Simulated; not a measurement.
Geometry optimisation, DFT PBEsol, scalar-relativistic, plane waves, PAW.

input.yaml

```yaml
crystal:
  lattice:
    - [5.806, 0.0, 0.0]
    - [-2.903, 5.028143, 0.0]
    - [0.0, 0.0, 17.24725]
  atoms:
    - { symbol: W, position: [0.0, 0.0, 0.0579803] }
    - { symbol: C, position: [0.3333333, 0.1666667, 0.1400658] }
    - { symbol: W, position: [0.0, 0.0, 0.2221514] }
    - { symbol: C, position: [0.3333333, 0.1666667, 0.3042369] }
    - { symbol: W, position: [0.0, 0.5, 0.0579803] }
    - { symbol: C, position: [0.3333333, 0.6666667, 0.1400658] }
    - { symbol: W, position: [0.0, 0.5, 0.2221514] }
    - { symbol: C, position: [0.3333333, 0.6666667, 0.3042369] }
    - { symbol: W, position: [0.5, 0.0, 0.0579803] }
    - { symbol: C, position: [0.8333333, 0.1666667, 0.1400658] }
    - { symbol: W, position: [0.5, 0.0, 0.2221514] }
    - { symbol: C, position: [0.8333333, 0.1666667, 0.3042369] }
    - { symbol: W, position: [0.5, 0.5, 0.0579803] }
    - { symbol: C, position: [0.8333333, 0.6666667, 0.1400658] }
    - { symbol: W, position: [0.5, 0.5, 0.2221514] }
    - { symbol: C, position: [0.8333333, 0.6666667, 0.3042369] }
    - { symbol: Si, position: [0.351856, 0.9335271, 0.4880343] }
    - { symbol: Cl, position: [0.2310249, 1.184061, 0.4490333] }
    - { symbol: Cl, position: [0.1015101, 0.5624946, 0.4490333] }
    - { symbol: Cl, position: [0.7229047, 1.0542915, 0.4490333] }
    - { symbol: Cl, position: [0.351856, 0.9335271, 0.6051544] }
basis:
  ecutwfc: 420.0
kpoints:
  mp_grid: { grid: [3, 3, 1] }
hamiltonian:
  xc: pbesol
  pseudopotentials: { kind: paw, paw: { folder: soft_1 } }
scf:
  occupations: { method: gaussian, width: 0.1 }
  lower_state_search: "off"
relax:
  f_tol: 0.03
  max_steps: 60
  adjacent_minimum: "off"
  constraints: [{ sites: [0, 4, 8, 12] }]
```

Command:

```bash
$ dft run input.yaml --threads 4 --pin off --max-ram 10240MiB --backend cpu --events-out ev --progress --plain --runs-dir out
```

Where does it end, and by what steps?

The run converged. The force dipped under the threshold on the way, but the program's further checks kept it going. Limits of this set-up: thin slab, slab without dipole correction, no dispersion correction for a molecule that may bind weakly, PAW files made for another functional, a typed lattice constant that wasn't relaxed here. After 18 steps the energy has fallen by 5.078 eV; Cl19 moved furthest, 1.42 Å.

| step | energy less start (eV) | largest force component (eV/Å) | accepted |
| --- | --- | --- | --- |
| 0 | 0.0000 | 5.369 | yes |
| 1 | -3.8912 | 1.177 | yes |
| 2 | -4.7075 | 0.538 | yes |
| 3 | -4.9472 | 0.275 | yes |
| 4 | -5.0332 | 0.110 | yes |
| 5 | -5.0461 | 0.069 | yes |
| 6 | -5.0486 | 0.018 | yes |
| 7 | -5.0509 | 0.109 | yes |
| 8 | -5.0532 | 0.176 | yes |
| 9 | -5.0575 | 0.301 | yes |
| 10 | -5.0609 | 0.263 | yes |
| 11 | -5.0734 | 0.045 | yes |
| 12 | -5.0734 | 0.045 | yes |
| 13 | -5.0763 | 0.028 | yes |
| 14 | -5.0742 | 0.137 | no |
| 15 | -5.0774 | 0.023 | yes |
| 16 | -5.0774 | 0.038 | yes |
| 17 | -5.0777 | 0.022 | yes |
| 18 | -5.0777 | 0.022 | yes |

```xyz
21
Lattice="5.8060 0.0000 0.0000 -2.9030 5.0281 0.0000 0.0000 0.0000 17.2473" Properties=species:S:1:pos:R:3
W 0.000 0.000 1.000
C 1.451 0.838 2.308
W -0.001 0.000 3.830
C 1.452 0.838 4.927
W -1.452 2.514 1.000
C 0.000 3.352 2.309
W -1.452 2.514 3.832
C 0.002 3.354 4.928
W 2.903 0.000 1.000
C 4.355 0.838 2.309
W 2.903 0.000 3.828
C 4.353 0.836 4.927
W 1.452 2.514 1.000
C 2.903 3.352 2.309
W 1.451 2.515 3.829
C 2.901 3.353 4.928
Si -0.278 4.743 9.023
Cl -1.358 6.109 7.994
Cl -1.282 2.992 9.135
Cl 1.474 4.481 8.054
Cl 0.057 5.410 10.913
```

Whether the end is a true minimum wasn't checked by a vibrational analysis.

Time of the run: 2.2 min on 4 threads of Arm Neoverse V1, with other jobs on the host, peak memory 1.3 GiB.
